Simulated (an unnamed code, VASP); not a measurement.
This is a calculation of Cu for VASP 6.6.1.

Contents of INCAR:

```
ALGO = Normal
EDIFF = 1E-7
ENCUT = 520
GGA = PS
ISIF = 2
ISMEAR = -1
LASPH = True
LCHARG = False
LREAL = False
LWAVE = False
NBANDS = 12
NELM = 80
PREC = Accurate
SIGMA = 0.05
```

The input KPOINTS:

```
k-points
0
Gamma
  13 13 13
```

POSCAR

```
Cu
1.0
    0.0000000000      1.8194705475      1.8194705475
    1.8194705475      0.0000000000      1.8194705475
    1.8194705475      1.8194705475      0.0000000000
Cu
1
Direct
    0.0000000000      0.0000000000      0.0000000000
```

Potentials or basis: VASP PAW PBE potentials, release 64 (Cu).

Command:

```sh
$ cat potpaw_PBE.64/Cu/POTCAR > POTCAR
$ mpirun -np 1 vasp_std > vasp.out
```

Task: Translate it to the unnamed code. Potentials there: unnamed-code PAW.

Result: As run (the cutoff follows the program's own potentials):

File input.yaml:

```yaml
crystal:
  lattice:
    - [0.0, 1.8194705475, 1.8194705475]
    - [1.8194705475, 0.0, 1.8194705475]
    - [1.8194705475, 1.8194705475, 0.0]
  atoms:
    - { symbol: Cu, position: [0.0, 0.0, 0.0] }
hamiltonian:
  xc: pbesol
  pseudopotentials: { kind: paw }
kpoints:
  mp_grid: { grid: [13, 13, 13] }
scf:
  occupations: { method: fermi_dirac, width: 0.05 }
output:
  forces: true
  stress: true
  eigenvalues: true
```

Potentials or basis: unnamed-code PAW.

Launch:

```console
$ dft run input.yaml --threads 1 --pin off --max-ram 3584MiB --backend cpu --events-out ev --progress --plain --runs-dir out
```

Both were run:

|  | VASP | unnamed code | unnamed code less VASP |
| --- | --- | --- | --- |
| gap on the k mesh at the Fermi level (eV) | none | none | - |
| pressure (GPa) | -8.4 | -9.1 | -0.67 |

A gap of «none» marks a metal or a gap that the smearing closes. With one functional, cell and mesh, what is left measures potentials, basis and numerics. The two sets of potentials don't hold the same shells in valence.

Caveats: the PAW data sets were made with another functional, which shifts forces and pressure a little (VASP); the PAW data sets come from PBE, with cores solved anew for the run's functional, which leaves a small shift of forces and pressure (unnamed code).

How long it took:

|  | VASP | unnamed code |
| --- | --- | --- |
| wall time | not given | 1.4 s |
| run on | 1 core | 1 thread |
| processor | Intel Xeon 6975P-C (Granite Rapids) | Intel Xeon at 2.3 GHz |
| launch command | `mpirun -np 1 vasp_std > vasp.out` | `dft run input.yaml --threads 1 --pin off --max-ram 3584MiB --backend cpu --events-out ev --progress --plain --runs-dir out` |

Each time is that of a single run on a host shared with other jobs, which can slow it. A run may also have computed things that aren't shown. The unnamed code was a development build.
